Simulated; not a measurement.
# Choice of functional: YN

```
Y N
1.0
     0.00000    2.43850    2.43850
     2.43850    0.00000    2.43850
     2.43850    2.43850    0.00000
Y N
1 1
Direct
  0.00000 0.00000 0.00000
  0.50000 0.50000 0.50000
```

Atoms are numbered in the order listed.

The cell is COD entry 9008768, as deposited and not checked against the literature; nothing was relaxed.

One fixed cell is solved with several functionals by full-potential LAPW, scalar-relativistically. A positive pressure means that the functional wants a larger cell.

Settings: a Γ-centred 11×11×11 k mesh, Fermi–Dirac smearing of 0.03 eV, basis error target 1 meV/atom, no spin polarisation.

Gaps under 0.4 eV may close at points that the mesh misses.

```
setting  P (GPa)  gap over the k mesh and a high-symmetry path (eV)  lowest level at Γ above −25 eV, from the valence-band top or, without a gap, the Fermi level (eV)
    PBE     2.96                                               0.18                                                                                             -20.41
    LDA    -5.94                                               0.09                                                                                             -20.28
 PBEsol    -2.10                                               0.10                                                                                             -20.30
 r²SCAN     2.00                                               0.56                                                                                             -21.14
```

Cost: 4 timed runs behind this (inputs of 2 atoms) needed 7.8 to 14 s of wall time each, on one thread of Arm Neoverse V1 (where recorded). Launch command: `dft run input.yaml --threads 1 --pin off --max-ram 2048MiB --backend cpu --events-out ev --progress --plain --runs-dir out`. Some hosts were shared, so the times are rough. The program was a development build.
